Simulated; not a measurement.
# TlBr (Pm-3m): further runs

Runs on TlBr. Level: PBE. Tasks: single point, relaxation of cell and atoms.

Everything below comes from runs of the program. Logs are shortened: lines on timing, memory, paths and dates and some standing lists are left out, and cuts for length are marked.

## Step 1: Starting point

Symmetry: Pm-3m, No. 221, cubic system. Conventional cell: a = 3.980 Å, b = 3.980 Å, c = 3.980 Å, α = 90.00°, β = 90.00°, γ = 90.00°. Tl (site symmetry m-3m) is surrounded by 8 Br at 3.45 Å. Br (site symmetry m-3m) has 8 Tl at 3.45 Å as nearest neighbours.

## Step 2: Single point, PBE

input.yaml reads:

```yaml
crystal:
  lattice:
    - [3.98, 0.0, 0.0]
    - [0.0, 3.98, 0.0]
    - [0.0, 0.0, 3.98]
  atoms:
    - { symbol: Tl, position: [0.0, 0.0, 0.0] }
    - { symbol: Br, position: [0.5, 0.5, 0.5] }
hamiltonian:
  xc: pbe
  pseudopotentials: { kind: paw }
kpoints:
  mp_grid: { grid: [7, 7, 7] }
scf:
  occupations: { method: gaussian, width: 0.011 }
output:
  forces: true
  stress: true
  eigenvalues: true
```

Potentials or basis: built-in PAW.

Launch:

```console
$ dft run input.yaml --threads 2 --pin off --max-ram 5632MiB --backend cpu --events-out ev --progress --plain --runs-dir out
```

The log of the run:

```text
Warning: RAYON_NUM_THREADS=2 ignored (pool sized by the plan → 2); use --threads N
Engine: dft, aarch64-unknown-linux-gnu
Pseudopotentials: kind: paw
Pseudopotential: Tl, paw, valence charge 13, recommended cutoff 420 eV (normal), Tl.paw
Pseudopotential: Br, paw, valence charge 7, recommended cutoff 420 eV (normal), Br.paw
Functional definition: PBE
  parameter kappa = 0.804
  parameter beta = 0.06672455060314922
  exchange = pbe_x(kappa = kappa, mu = beta*pi^2/3)
  correlation = pbe_c(beta = beta)
Crystal: 2 atoms, lattice volume = 63.045 Å³
Basis set: ecut = 420 eV, 1237 PW (Γ), exchange–correlation on 54×54×54 points (8 copies of the dense FFT grid, shifted against one another)
Bands: 14, of which v1, the nominal top of the filled ones, is band 10 counted from 1 (9 counted from 0)
Symmetry: 48 space group operations
Space group: Pm-3m (ITA 221), of the structure as read, at distance tolerance 4.0e-5 Å
k-points: 20 of 343
Non-local potential: Tl, projectors of the file, l = 0: 2, l = 1: 2, l = 2: 2, l = 3: 1
Non-local potential: Br, projectors of the file, l = 0: 2, l = 1: 2, l = 2: 2
PAW form: soft (Blöchl's): semilocal exchange-correlation on the pseudo side does not see the compensation charge
PAW one-centre angular grid: Tl, 590 points (default); XC on 64 Gauss nodes
PAW one-centre angular grid: Br, 110 points (default); XC on 64 Gauss nodes
Initial density: superposition of atomic densities (neutral atoms: chi_scale 0, normalization atom), corrected by the library's trained network
Initial wavefunctions: pseudopotential atomic-orbital guess
Functional: x = pbe(κ = 0.804, μ = 0.2195149727645171), c = pbe(β = 0.06672455060314922)
SCF iter   1: F=—  HF=-14228.994872 eV  |F-HF|=—  |Δ(HF+E_count)|=         —  Δρ=5.43e-4  dr2=2.86e-4  ethr=1.77e-3  ⟨swp⟩=6.7  Hψ=1622  notcnv=0
preconditioner: auto → Resta (q_TF=auto, 2.253 Å⁻¹)  ε∞=3.6  [insulator: Δε(μ)=2.288 eV  Ē_g=13.036 eV  σ=0.011 eV  W_gap=1.00  n_scr=18 (ndim 8)  ℏωp=20.9 eV  f_vac=0.000  D(μ)=0.00/eV (n_scr^D=0)  ε∞_Penn≈3.6]
SCF iter   2: F=—  HF=-14228.994162 eV  |F-HF|=—  |Δ(HF+E_count)|=   7.10e-4  Δρ=6.59e-4  dr2=5.86e-4  ethr=1.43e-6  ⟨swp⟩=3.1  Hψ=873  notcnv=0
SCF iter   3: F=—  HF=-14228.994081 eV  |F-HF|=—  |Δ(HF+E_count)|=   8.09e-5  Δρ=4.70e-4  dr2=3.04e-4  ethr=1.43e-6  ⟨swp⟩=1.0  Hψ=280  notcnv=0
SCF iter   4: F=—  HF=-14228.994025 eV  |F-HF|=—  |Δ(HF+E_count)|=   5.65e-5  Δρ=3.75e-4  dr2=1.85e-4  ethr=1.43e-6  ⟨swp⟩=1.0  Hψ=280  notcnv=0
SCF iter   5: F=—  HF=-14228.994016 eV  |F-HF|=—  |Δ(HF+E_count)|=   8.99e-6  Δρ=5.25e-5  dr2=2.72e-6  ethr=9.23e-7  ⟨swp⟩=2.0  Hψ=470  notcnv=0
SCF iter   6: F=—  HF=-14228.994020 eV  |F-HF|=—  |Δ(HF+E_count)|=   4.43e-6  Δρ=6.73e-5  dr2=6.23e-6  ethr=1.36e-8  ⟨swp⟩=2.0  Hψ=480  notcnv=0
SCF iter   7: F=—  HF=-14228.994020 eV  |F-HF|=—  |Δ(HF+E_count)|=   3.60e-7  Δρ=5.94e-5  dr2=4.81e-6  ethr=1.36e-8  ⟨swp⟩=1.0  Hψ=280  notcnv=0
SCF iter   8: F=—  HF=-14228.994019 eV  |F-HF|=—  |Δ(HF+E_count)|=   5.79e-7  Δρ=4.61e-5  dr2=2.89e-6  ethr=1.36e-8  ⟨swp⟩=1.0  Hψ=280  notcnv=0
SCF iter   9: F=—  HF=-14228.994019 eV  |F-HF|=—  |Δ(HF+E_count)|=   6.59e-7  Δρ=2.33e-5  dr2=7.37e-7  ethr=1.36e-8  ⟨swp⟩=1.1  Hψ=284  notcnv=0
SCF iter  10: F=-14228.994018 eV  HF=-14228.994018 eV  |F-HF|=4.78e-10  |Δ(HF+E_count)|=   2.09e-7  Δρ=9.65e-7  dr2=6.96e-10  ethr=5.00e-10  ⟨swp⟩=3.0  Hψ=1129  notcnv=0
SCF 1 converged in 10 iterations: F = -14228.994018 eV  dr2 = 6.96e-10
SCF converged after 10 iterations
Free energy (F): -14228.994018 eV
Harris-Foulkes:  -14228.994018 eV  (|F-HF|=4.78e-10)
Internal energy: -14228.994018 eV  (E = F + TS)
E sigma→0 (E₀):  -14228.994018 eV
Fermi energy:    6.138680 eV
--- Per-component energies (eV) ---
  E_band       = -41.560572
  E_kinetic    = 464.728215
  E_local      = -1221.565117  (includes V_loc(G=0)·N_el)
  E_nonlocal   = 388.124079
  E_hartree    = 426.821508
  E_xc         = -495.610346
  E_vxc        = -245.782042  (∫ρ·V_xc dr)
  E_paw        = -12408.541760  (= ΣΔE_a)
  E_vpaw       = -280.708601  (= ΣTr[D̂ρ^β])
  E_aug_tail   = 0.000033  (compensation charges beyond the density's cutoff)
  E_ewald      = -1382.950630
  E_smearing   = -0.000000  (= −TS)
  E_closure    = -0.000000  (closes the sum)
  Σ components = -14228.994018   (vs F -14228.994018, Δ=0.00e0)
--- Forces (eV/Å), atoms counted from 1 ---
  atom   1  Tl    -0.00000000     0.00000000    -0.00000000
  atom   2  Br     0.00000000     0.00000000     0.00000000
  max |Σ_I F_I| component: 1.68e-30 eV/Å
--- Stress (GPa, compression-positive) ---
        1.226194       0.000000       0.000000
        0.000000       1.226194       0.000000
        0.000000       0.000000       1.226194
  P = ⅓ Tr σ = 1.2262 GPa (12.262 kbar)
--- Band table (eV; the first three rows and the last of 20) ---
  k-point 0: bands = ["-8.5859", "-4.9587", "-4.9587", "-4.7824", "-4.7824", "-4.7824", "0.5103", "3.8465", "3.8465", "3.8465", "12.1625", "12.1625", "12.3810", "12.3810"]
  k-point 1: bands = ["-8.5436", "-4.9567", "-4.9338", "-4.7939", "-4.7939", "-4.7813", "0.3363", "3.9324", "3.9324", "3.9613", "10.6802", "12.1001", "12.1001", "12.2891"]
  k-point 2: bands = ["-8.4450", "-4.9524", "-4.8793", "-4.8194", "-4.8194", "-4.7791", "-0.0445", "4.1381", "4.1381", "4.3616", "8.7732", "11.4783", "11.4783", "12.6443"]
  k-point 19: bands = ["-8.0774", "-4.9090", "-4.9090", "-4.8882", "-4.7393", "-4.7393", "2.1139", "3.1809", "3.2079", "3.2079", "7.5363", "7.5363", "8.0516", "17.0157"]
```

Run time: 0.71 s. Hardware: 2 threads of Arm Neoverse V2, shared host; peak memory 0.27 GiB.

Results:

| Property | Result |
| --- | --- |
| Free energy | -14228.9940 eV |
| Pressure | 1.2 GPa |
| Band gap on the k mesh | 2.29 eV, direct |

Caveat: odd divisions of the mesh miss points on the zone boundary, where band edges often lie, so the gap on the mesh can be too wide; spin-orbit coupling is left out, which as a rule narrows the gap of such compounds by several tenths of an eV. A k mesh can miss the band edges.

## Step 3: Relaxation of cell and atoms, PBE

input.yaml: that of step 2 with these lines changed.

```diff
@@ -14,3 +14,3 @@
 scf:
-  occupations: { method: gaussian, width: 0.011 }
+  occupations: { method: fermi_dirac, width: 0.05 }
 output:
@@ -18,2 +18,5 @@
   stress: true
-  eigenvalues: true
+relax:
+  f_tol: 0.01
+  max_steps: 40
+  cell: { stress_tol: 0.05 }
```

Potentials or basis: built-in PAW.

Launch:

```console
$ dft run input.yaml --threads 2 --pin off --max-ram 5632MiB --backend cpu --events-out ev --progress --plain --runs-dir out
```

It took 2.7 s on 2 threads of Arm Neoverse V2, shared host; peak memory 0.26 GiB.

Results (log left out):

- Free energy: -14229.0067 eV
- Relaxed volume: 33.28 Å³/atom
- Relaxed cell: a = 4.053 Å, b = 4.053 Å, c = 4.053 Å, α = 90.00°, β = 90.00°, γ = 90.00°
- Space group after relaxing (to 0.05 Å): Pm-3m (No. 221)
- Energy gained by relaxing: 6.4 meV/atom
- Ionic steps: 5
- Pressure after relaxing: 0.0 GPa
- Band gap on the k mesh: 2.37 eV

Step by step:
| step | energy change (eV) | largest force (eV/Å) | volume (Å³) |
| --- | --- | --- | --- |
| 1 | 0.0000 | 0.0000 | 63.04 |
| 2 | -0.0100 | 0.0000 | 64.97 |
| 3 | -0.0122 | 0.0000 | 66.40 |
| 4 | -0.0122 | 0.0000 | 66.57 |
| 5 | -0.0127 | 0.0000 | 66.57 |

Final structure:
```yaml
crystal:
  lattice:
    - [4.05275, 0.00000, 0.00000]
    - [0.00000, 4.05275, 0.00000]
    - [0.00000, 0.00000, 4.05275]
  atoms:
    - { symbol: Tl, position: [0.00000, 0.00000, 0.00000] }
    - { symbol: Br, position: [0.50000, 0.50000, 0.50000] }
```

Caveat: odd divisions of the mesh miss points on the zone boundary, where band edges often lie, so the gap on the mesh can be too wide; the plane-wave basis is chosen anew once the cell has moved, so the energies of steps on either side of that aren't comparable; spin-orbit coupling is left out, which as a rule narrows the gap of such compounds by several tenths of an eV. Zero-point motion and thermal expansion aren't in these numbers.
